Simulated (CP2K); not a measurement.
**PBE/SZV on CdS (Greenockite): a test of settings**

Which settings matter? One reference run, then one change at a time; some changes are unwise on purpose.

Method: PBE/SZV, atoms fixed, no spin polarisation, in CP2K 2026.2.

## Step 1: The system as given

Symmetry: P6_3mc, No. 186, hexagonal system. The conventional cell has a = 4.165 Å, b = 4.165 Å, c = 6.766 Å, α = 90.00°, β = 90.00°, γ = 120.00°. Cd (site symmetry 3m) is surrounded by 4 S at 2.54 to 2.55 Å. Around S (site symmetry 3m) lie 4 Cd at 2.54 to 2.55 Å.

Structure file:

```
Cd S
1.0
     4.16462    0.00000    0.00000
    -2.08231    3.60667    0.00000
     0.00000    0.00000    6.76598
Cd S
2 2
Direct
  0.33333 0.66667 0.99903
  0.66667 0.33333 0.49903
  0.33333 0.66667 0.37597
  0.66667 0.33333 0.87597
```

## Step 2: The reference run

A small atomic basis brings errors of its own in gap and pressure, and the grid adds noise to the pressure.

File run.inp:

```
&GLOBAL
 PROJECT run
 RUN_TYPE ENERGY_FORCE
 PRINT_LEVEL LOW
&END GLOBAL
&FORCE_EVAL
 METHOD QS
 STRESS_TENSOR ANALYTICAL
 &DFT
  BASIS_SET_FILE_NAME BASIS_MOLOPT
  POTENTIAL_FILE_NAME GTH_POTENTIALS
  &QS
   EXTRAPOLATION USE_GUESS
  &END QS
  &MGRID
   CUTOFF 350
   REL_CUTOFF 50
  &END MGRID
  &XC
   &XC_FUNCTIONAL PBE
   &END XC_FUNCTIONAL
  &END XC
  &KPOINTS
   SCHEME MONKHORST-PACK 5 5 3
   SYMMETRY F
   FULL_GRID F
  &END KPOINTS
  &SCF
   ADDED_MOS 10
   EPS_SCF 1e-6
   MAX_SCF 80
   &DIAGONALIZATION
   &END DIAGONALIZATION
   &MIXING
    METHOD BROYDEN_MIXING
    ALPHA 0.3
   &END MIXING
   &SMEAR
    METHOD FERMI_DIRAC
    ELECTRONIC_TEMPERATURE [K] 232
   &END SMEAR
   &PRINT
    &ITERATION_INFO
    &END ITERATION_INFO
   &END PRINT
  &END SCF
  &PRINT
   &BAND_STRUCTURE
    FILE_NAME bands.bs
    ADDED_MOS 6
    &KPOINT_SET
     UNITS B_VECTOR
     SPECIAL_POINT 0.00000000 0.00000000 0.00000000
     NPOINTS 0
    &END KPOINT_SET
    &KPOINT_SET
     UNITS B_VECTOR
     SPECIAL_POINT 0.50000000 0.00000000 0.00000000
     NPOINTS 0
    &END KPOINT_SET
    &KPOINT_SET
     UNITS B_VECTOR
     SPECIAL_POINT 0.33333333 0.33333333 0.00000000
     NPOINTS 0
    &END KPOINT_SET
    &KPOINT_SET
     UNITS B_VECTOR
     SPECIAL_POINT 0.00000000 0.00000000 0.50000000
     NPOINTS 0
    &END KPOINT_SET
    &KPOINT_SET
     UNITS B_VECTOR
     SPECIAL_POINT 0.50000000 0.00000000 0.50000000
     NPOINTS 0
    &END KPOINT_SET
    &KPOINT_SET
     UNITS B_VECTOR
     SPECIAL_POINT 0.33333333 0.33333333 0.50000000
     NPOINTS 0
    &END KPOINT_SET
   &END BAND_STRUCTURE
  &END PRINT
 &END DFT
 &SUBSYS
  &CELL
   A 4.16462123 0.00000000 0.00000000
   B -2.08231062 3.60666778 0.00000000
   C -0.00000000 0.00000000 6.76597543
  &END CELL
  &COORD
   SCALED
   Cd 0.33333333 0.66666667 -0.00096509
   Cd 0.66666667 0.33333333 0.49903491
   S 0.33333333 0.66666667 0.37596509
   S 0.66666667 0.33333333 0.87596509
  &END COORD
  &KIND Cd
   BASIS_SET SZV-MOLOPT-SR-GTH
   POTENTIAL GTH-PBE
  &END KIND
  &KIND S
   BASIS_SET SZV-MOLOPT-SR-GTH
   POTENTIAL GTH-PBE
  &END KIND
 &END SUBSYS
 &PRINT
  &STRESS_TENSOR
  &END STRESS_TENSOR
  &FORCES
  &END FORCES
 &END PRINT
&END FORCE_EVAL
```

Run with:

```bash
> cp2k.psmp -i run.inp
```

Standard output, cut to the lines that bear on the results:

```text
[...]
 CP2K| version string:                                       CP2K version 2026.2
[...]
                             - Atoms:                                          4
[...]
                             - Spherical basis functions:                     26
[...]
 Number of electrons:                                                         36
[...]
     1 NoMix/Diag. 0.30E+00    0.2     0.86750057      -112.2631294571 -1.12E+02
[...]
    10 Broy./Diag. 0.30E+00    0.3     0.00000021      -112.5255764908  1.41E-06
  *** SCF run converged in    10 steps ***
[...]
  Overlap energy of the core charge distribution:               0.00000000043056
  Self energy of the core charge distribution:               -196.07419812646702
  Core Hamiltonian energy:                                     59.96358663986828
  Hartree energy:                                              41.49832039778892
  Exchange-correlation energy:                                -17.91328540239854
  Electronic entropic energy:                                  -0.00000000000060
  Fermi energy:                                                 0.16288435041936
  Total energy:                                              -112.52557649077841
  Total energy (extrapolated to T->0):                       -112.52557649077811
[...]
 ENERGY| Total FORCE_EVAL ( QS ) energy [hartree]           -112.525569053040385
 FORCES| Atomic forces [hartree/bohr]
 FORCES|   Atom     x               y               z               |f|
 FORCES|      1  4.70155083E-09  1.49744742E-06  1.48550514E-03   1.48550590E-03
 FORCES|      2 -4.70155087E-09 -1.47089652E-06  1.48524992E-03   1.48525065E-03
 FORCES|      3  6.12476613E-09  7.83859182E-08 -1.38127136E-03   1.38127136E-03
 FORCES|      4 -6.12459735E-09 -1.04975309E-07 -1.38143171E-03   1.38143172E-03
 FORCES| Sum     1.68741304E-13 -3.84976095E-11  2.08051995E-04
 FORCES| Total atomic force                                       2.08051995E-04
 STRESS| Analytical stress tensor [bar]
 STRESS|                        x                   y                   z
 STRESS|      x       -3.87427194374E+03   2.94959921072E-01  -2.16267046101E-07
 STRESS|      y        2.94959921072E-01  -3.86660607487E+03   3.14797029540E-01
 STRESS|      z       -2.16267046101E-07   3.14797029540E-01   5.87452429437E+03
 STRESS| 1/3 Trace                                            -6.22117908079E+02
 STRESS| Determinant                                           8.80020388386E+10
[...]
```

Wall time 3.8 s (2 threads of Arm Neoverse V1, shared host); peak memory 0.25 GiB.

Gap 0.89 eV; pressure -0.1 GPa.

## Step 3: Change: ALPHA = 0.05

Edit run.inp of step 2 so:

```diff
@@ -35,3 +35,3 @@
     METHOD BROYDEN_MIXING
-    ALPHA 0.3
+    ALPHA 0.05
    &END MIXING
```

Run with:

```bash
> cp2k.psmp -i run.inp
```

Standard output, cut to the lines that bear on the results:

```text
[...]
 CP2K| version string:                                       CP2K version 2026.2
[...]
                             - Atoms:                                          4
[...]
                             - Spherical basis functions:                     26
[...]
 Number of electrons:                                                         36
[...]
     1 NoMix/Diag. 0.50E-01    0.2     0.86750057      -112.2631294571 -1.12E+02
[...]
    12 Broy./Diag. 0.50E-01    0.3     0.00000073      -112.5255891950  2.99E-05
  *** SCF run converged in    12 steps ***
[...]
  Overlap energy of the core charge distribution:               0.00000000043056
  Self energy of the core charge distribution:               -196.07419812646702
  Core Hamiltonian energy:                                     59.96358288941207
  Hartree energy:                                              41.49831091488048
  Exchange-correlation energy:                                -17.91328487325249
  Electronic entropic energy:                                  -0.00000000000060
  Fermi energy:                                                 0.16288412853671
  Total energy:                                              -112.52558919499701
  Total energy (extrapolated to T->0):                       -112.52558919499671
[...]
 ENERGY| Total FORCE_EVAL ( QS ) energy [hartree]           -112.525569053036278
 FORCES| Atomic forces [hartree/bohr]
 FORCES|   Atom     x               y               z               |f|
 FORCES|      1  4.70261366E-09  1.49741895E-06  1.48551192E-03   1.48551267E-03
 FORCES|      2 -4.70260899E-09 -1.47088371E-06  1.48525936E-03   1.48526009E-03
 FORCES|      3  6.12571962E-09  7.83834205E-08 -1.38127934E-03   1.38127934E-03
 FORCES|      4 -6.12554926E-09 -1.04957177E-07 -1.38143993E-03   1.38143994E-03
 FORCES| Sum     1.75017691E-13 -3.85183781E-11  2.08052010E-04
 FORCES| Total atomic force                                       2.08052010E-04
[...]
```

Run time: 4.4 s. Hardware: 2 threads of Arm Neoverse V1, shared host; peak memory 0.25 GiB.

Against the reference run the gap moves by 0.00 eV and the energy by 0.0 meV/atom.

## Step 4: Change: CUTOFF = 200

Edit run.inp of step 3 so:

```diff
@@ -15,3 +15,3 @@
   &MGRID
-   CUTOFF 350
+   CUTOFF 200
    REL_CUTOFF 50
@@ -35,3 +35,3 @@
     METHOD BROYDEN_MIXING
-    ALPHA 0.05
+    ALPHA 0.3
    &END MIXING
```

Run with:

```bash
> cp2k.psmp -i run.inp
```

Standard output, cut to the lines that bear on the results:

```text
[...]
 CP2K| version string:                                       CP2K version 2026.2
[...]
                             - Atoms:                                          4
[...]
                             - Spherical basis functions:                     26
[...]
 Number of electrons:                                                         36
[...]
     1 NoMix/Diag. 0.30E+00    0.2     0.86750664      -112.2629699835 -1.12E+02
[...]
    10 Broy./Diag. 0.30E+00    0.3     0.00000022      -112.5254168635  1.40E-06
  *** SCF run converged in    10 steps ***
[...]
  Overlap energy of the core charge distribution:               0.00000000043056
  Self energy of the core charge distribution:               -196.07419812646702
  Core Hamiltonian energy:                                     59.96355095984077
  Hartree energy:                                              41.49834925225285
  Exchange-correlation energy:                                -17.91311894952707
  Electronic entropic energy:                                  -0.00000000000060
  Fermi energy:                                                 0.16288492341684
  Total energy:                                              -112.52541686347051
  Total energy (extrapolated to T->0):                       -112.52541686347021
[...]
 ENERGY| Total FORCE_EVAL ( QS ) energy [hartree]           -112.525409479881247
 FORCES| Atomic forces [hartree/bohr]
 FORCES|   Atom     x               y               z               |f|
 FORCES|      1 -1.39635255E-06  2.30633415E-06  8.49600141E-04   8.49604419E-04
 FORCES|      2  1.39635318E-06 -2.27977101E-06  8.49587567E-04   8.49591773E-04
 FORCES|      3 -1.07321742E-06  7.01677581E-07 -1.39674569E-03   1.39674627E-03
 FORCES|      4  1.07321762E-06 -7.28240198E-07 -1.39685822E-03   1.39685883E-03
 FORCES| Sum     8.22223803E-13  5.21079517E-13 -1.09441620E-03
 FORCES| Total atomic force                                       1.09441620E-03
[...]
```

It took 3.8 s on 2 threads of Arm Neoverse V1, shared host; peak memory 0.19 GiB.

Against the reference run the gap moves by 0.00 eV and the energy by +1.1 meV/atom.

## Step 5: Change: XC_FUNCTIONAL = PADE

Edit run.inp of step 4 so:

```diff
@@ -15,3 +15,3 @@
   &MGRID
-   CUTOFF 200
+   CUTOFF 350
    REL_CUTOFF 50
@@ -19,3 +19,3 @@
   &XC
-   &XC_FUNCTIONAL PBE
+   &XC_FUNCTIONAL PADE
    &END XC_FUNCTIONAL
```

Run with:

```bash
> cp2k.psmp -i run.inp
```

Standard output, cut to the lines that bear on the results:

```text
[...]
 CP2K| version string:                                       CP2K version 2026.2
[...]
                             - Atoms:                                          4
[...]
                             - Spherical basis functions:                     26
[...]
 Number of electrons:                                                         36
[...]
     1 NoMix/Diag. 0.30E+00    0.2     0.78622168      -111.9409275005 -1.12E+02
[...]
    10 Broy./Diag. 0.30E+00    0.2     0.00000029      -112.2313951204  6.63E-06
  *** SCF run converged in    10 steps ***
[...]
  Overlap energy of the core charge distribution:               0.00000000043056
  Self energy of the core charge distribution:               -196.07419812646702
  Core Hamiltonian energy:                                     59.78263133557833
  Hartree energy:                                              41.64435610920108
  Exchange-correlation energy:                                -17.58418443905441
  Electronic entropic energy:                                  -0.00000000004309
  Fermi energy:                                                 0.15680562532417
  Total energy:                                              -112.23139512035456
  Total energy (extrapolated to T->0):                       -112.23139512033302
[...]
 ENERGY| Total FORCE_EVAL ( QS ) energy [hartree]           -112.231394815632768
 FORCES| Atomic forces [hartree/bohr]
 FORCES|   Atom     x               y               z               |f|
 FORCES|      1  6.09932784E-09  1.59271014E-06  1.38295158E-03   1.38295250E-03
 FORCES|      2 -6.09932625E-09 -1.56716031E-06  1.38296098E-03   1.38296186E-03
 FORCES|      3  6.95053036E-09  8.41394663E-08 -1.38598256E-03   1.38598256E-03
 FORCES|      4 -6.95056339E-09 -1.09689333E-07 -1.38612800E-03   1.38612800E-03
 FORCES| Sum    -3.14380790E-14 -3.75885432E-14 -6.19799625E-06
 FORCES| Total atomic force                                       6.19799625E-06
[...]
```

Wall time 3.4 s (2 threads of Arm Neoverse V1, shared host); peak memory 0.24 GiB.

Totals of another method or basis aren't compared here.

## Step 6: Change: REL_CUTOFF = 30

Edit run.inp of step 5 so:

```diff
@@ -16,6 +16,6 @@
    CUTOFF 350
-   REL_CUTOFF 50
+   REL_CUTOFF 30
   &END MGRID
   &XC
-   &XC_FUNCTIONAL PADE
+   &XC_FUNCTIONAL PBE
    &END XC_FUNCTIONAL
```

Run with:

```bash
> cp2k.psmp -i run.inp
```

Standard output, cut to the lines that bear on the results:

```text
[...]
 CP2K| version string:                                       CP2K version 2026.2
[...]
                             - Atoms:                                          4
[...]
                             - Spherical basis functions:                     26
[...]
 Number of electrons:                                                         36
[...]
     1 NoMix/Diag. 0.30E+00    0.2     0.86750349      -112.2631909187 -1.12E+02
[...]
    10 Broy./Diag. 0.30E+00    0.2     0.00000021      -112.5256288649  1.41E-06
  *** SCF run converged in    10 steps ***
[...]
  Overlap energy of the core charge distribution:               0.00000000043056
  Self energy of the core charge distribution:               -196.07419812646702
  Core Hamiltonian energy:                                     59.96362278112567
  Hartree energy:                                              41.49833117072772
  Exchange-correlation energy:                                -17.91338469067529
  Electronic entropic energy:                                  -0.00000000000060
  Fermi energy:                                                 0.16288923055414
  Total energy:                                              -112.52562886485896
  Total energy (extrapolated to T->0):                       -112.52562886485866
[...]
 ENERGY| Total FORCE_EVAL ( QS ) energy [hartree]           -112.525621443422551
 FORCES| Atomic forces [hartree/bohr]
 FORCES|   Atom     x               y               z               |f|
 FORCES|      1 -6.23376115E-06  5.09922411E-06  1.54388429E-03   1.54390530E-03
 FORCES|      2  6.23241014E-06 -5.07187223E-06  1.45911905E-03   1.45914118E-03
 FORCES|      3 -6.84457477E-06  4.03377341E-06 -1.40585243E-03   1.40587488E-03
 FORCES|      4  6.84042132E-06 -4.05786821E-06 -1.40728263E-03   1.40730510E-03
 FORCES| Sum    -5.50445523E-09  3.25707730E-09  1.89868289E-04
 FORCES| Total atomic force                                       1.89868289E-04
[...]
```

Run time: 3.2 s. Hardware: 2 threads of Arm Neoverse V1, shared host; peak memory 0.25 GiB.

Against the reference run the gap moves by 0.00 eV and the energy by -0.4 meV/atom.

## Step 7: Change: KPOINTS = 2x2x2

Edit run.inp of step 6 so:

```diff
@@ -16,3 +16,3 @@
    CUTOFF 350
-   REL_CUTOFF 30
+   REL_CUTOFF 50
   &END MGRID
@@ -23,3 +23,3 @@
   &KPOINTS
-   SCHEME MONKHORST-PACK 5 5 3
+   SCHEME MONKHORST-PACK 2 2 2
    SYMMETRY F
```

Run with:

```bash
> cp2k.psmp -i run.inp
```

Standard output, cut to the lines that bear on the results:

```text
[...]
 CP2K| version string:                                       CP2K version 2026.2
[...]
                             - Atoms:                                          4
[...]
                             - Spherical basis functions:                     26
[...]
 Number of electrons:                                                         36
[...]
     1 NoMix/Diag. 0.30E+00    0.1     2.00807720      -112.2631294571 -1.12E+02
[...]
    10 Broy./Diag. 0.30E+00    0.2     0.00000065      -112.5372532967 -1.06E-05
  *** SCF run converged in    10 steps ***
[...]
  Overlap energy of the core charge distribution:               0.00000000043056
  Self energy of the core charge distribution:               -196.07419812646702
  Core Hamiltonian energy:                                     59.93082188175877
  Hartree energy:                                              41.51460413544629
  Exchange-correlation energy:                                -17.90848118784706
  Electronic entropic energy:                                  -0.00000000000000
  Fermi energy:                                                 0.22845903973423
  Total energy:                                              -112.53725329667847
  Total energy (extrapolated to T->0):                       -112.53725329667847
[...]
 ENERGY| Total FORCE_EVAL ( QS ) energy [hartree]           -112.537258102453094
 FORCES| Atomic forces [hartree/bohr]
 FORCES|   Atom     x               y               z               |f|
 FORCES|      1  4.89393718E-03 -2.82392877E-03 -3.72653184E-04   5.66251403E-03
 FORCES|      2 -4.89386259E-03  2.82395458E-03 -3.72918744E-04   5.66247993E-03
 FORCES|      3  3.90774333E-03 -2.25614771E-03  4.76985500E-04   4.53741949E-03
 FORCES|      4 -3.90782743E-03  2.25612730E-03  4.76821944E-04   4.53746458E-03
 FORCES| Sum    -9.50877207E-09  5.40153642E-09  2.08235515E-04
 FORCES| Total atomic force                                       2.08235516E-04
[...]
```

It took 3.2 s on 2 threads of Arm Neoverse V1, shared host; peak memory 0.25 GiB.

Against the reference run the gap moves by 0.00 eV and the energy by -79.5 meV/atom.

## Step 8: Change: BASIS_SET = TZVP-MOLOPT-SR-GTH

Edit run.inp of step 7 so:

```diff
@@ -23,3 +23,3 @@
   &KPOINTS
-   SCHEME MONKHORST-PACK 2 2 2
+   SCHEME MONKHORST-PACK 5 5 3
    SYMMETRY F
@@ -97,3 +97,3 @@
   &KIND Cd
-   BASIS_SET SZV-MOLOPT-SR-GTH
+   BASIS_SET TZVP-MOLOPT-SR-GTH
    POTENTIAL GTH-PBE
@@ -101,3 +101,3 @@
   &KIND S
-   BASIS_SET SZV-MOLOPT-SR-GTH
+   BASIS_SET TZVP-MOLOPT-SR-GTH
    POTENTIAL GTH-PBE
```

Run with:

```bash
> cp2k.psmp -i run.inp
```

Standard output:

```text
[... start of the log left out ...]
 * /| |                                                                        *
 *******************************************************************************

 ===== Routine Calling Stack =====

            3 read_qs_kind
            2 create_qs_kind_set
            1 CP2K

Program received signal SIGABRT: Process abort signal.

Backtrace for this error:
#0  0x5e5a7fc5f957 in ???
#1  0x5e5aa0514cac in __pthread_kill_implementation
#2  0x5e5aa04bbfb7 in raise
#3  0x5e5aa04a5d37 in abort
#4  0x5e5a80332d83 in ???
#5  0x5e5a80334297 in ???
#6  0x5e5a8028551b in ???
#7  0x5e5a7ff6c01b in ???
#8  0x5e5a7ff74daf in ???
#9  0x5e5a80047903 in ???
#10  0x5e5a7ff03803 in ???
#11  0x5e5a7fd0546f in ???
#12  0x5e5a805e6783 in ???
#13  0x5e5a805e9d0b in ???
#14  0x5e5a7fd00db3 in ???
#15  0x5e5a7fcfef13 in ???
#16  0x5e5aa04a6573 in __libc_start_call_main
#17  0x5e5aa04a6657 in __libc_start_main_impl
#18  0x5e5a7fcff06f in ???
#19  0xffffffffffffffff in ???
```

It took 0.28 s on 2 threads of Arm Neoverse V1, shared host; peak memory 0.13 GiB.

The program refused the job.

## Step 9: Results

| change | ends | gap (eV) | energy (meV/atom) | pressure (GPa) | time |
| --- | --- | --- | --- | --- | --- |
| none | converged | 0.89 | 0 | -0.1 | 3.8 s |
| ALPHA = 0.05 | converged | 0.00 | 0.0 | 0.0 | 4.4 s |
| CUTOFF = 200 | converged | 0.00 | +1.1 | 0.0 | 3.8 s |
| XC_FUNCTIONAL = PADE | converged | -0.21 | – | -3.9 | 3.4 s |
| REL_CUTOFF = 30 | converged | 0.00 | -0.4 | 0.0 | 3.2 s |
| KPOINTS = 2x2x2 | converged | 0.00 | -79.5 | -0.4 | 3.2 s |
| BASIS_SET = TZVP-MOLOPT-SR-GTH | refused | – | – | – | 0.28 s |

The first row holds values, the others changes from it. Keys are the program's: temperature in eV (tblite) or K (CP2K), cutoffs in Ry, CUTOFP in Å. Among the numerical settings, KPOINTS = 2x2x2 moves the energy most (-79.5 meV/atom). 1 of the 6 changes gave no result. The changed runs test settings; they are no properties of the crystal.
